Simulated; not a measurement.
Runs of the program on In2Au. Symmetry: Fm-3m, No. 225, cubic system. Conventional cell: a = 6.502 Å, b = 6.502 Å, c = 6.502 Å, α = 90.00°, β = 90.00°, γ = 90.00°. Around Au (site symmetry m-3m) lie 8 In at 2.82 Å. Around In (site symmetry -43m) lie 4 Au at 2.82 Å.

| level | gap on the mesh (eV) | pressure (GPa) | relaxed volume (Å³/atom) |
| --- | --- | --- | --- |
| revPBE+D3(BJ) | none | 0.0 | 23.59 |
| RPBE+D4 | none | 0.0 | 24.02 |
| BLYP+D3(BJ) | none | 0.0 | (a) |
| revPBE+D4 | none | 0.0 | 24.02 |

Alike in all rows: task relaxation of cell and atoms; potentials or basis built-in PAW; no spin polarisation; cell relaxed; k mesh 7 × 7 × 7; cutoff (eV) 420; smearing fermi-dirac 0.05 eV.

**Question.** Fill in the values left out.

**Answer.** (a) 24.50.

Caveats: the plane-wave basis is chosen anew once the cell has moved, so the energies of steps on either side of that aren't comparable; pairwise dispersion overbinds metals, which lowers pressure and volume; the PAW data sets come from PBE, with cores solved anew for the run's functional, which leaves a small shift of forces and pressure.

A k mesh can miss the band edges, and the runs leave out spin-orbit coupling on Au, In.

A gap of «none» marks a metal or a gap under the smearing width.

Wall times with 3 atoms in the input: revPBE+D3(BJ) cell relaxation, 9.3 s; BLYP+D3(BJ) cell relaxation, 9.9 s; RPBE+D4 cell relaxation, 15 s; revPBE+D4 cell relaxation, 15 s. They ran on 2 threads of Intel Xeon Platinum 8259CL (Skylake/Cascade Lake). This isn't a like-for-like benchmark. The hosts were shared, and the program was a development build.
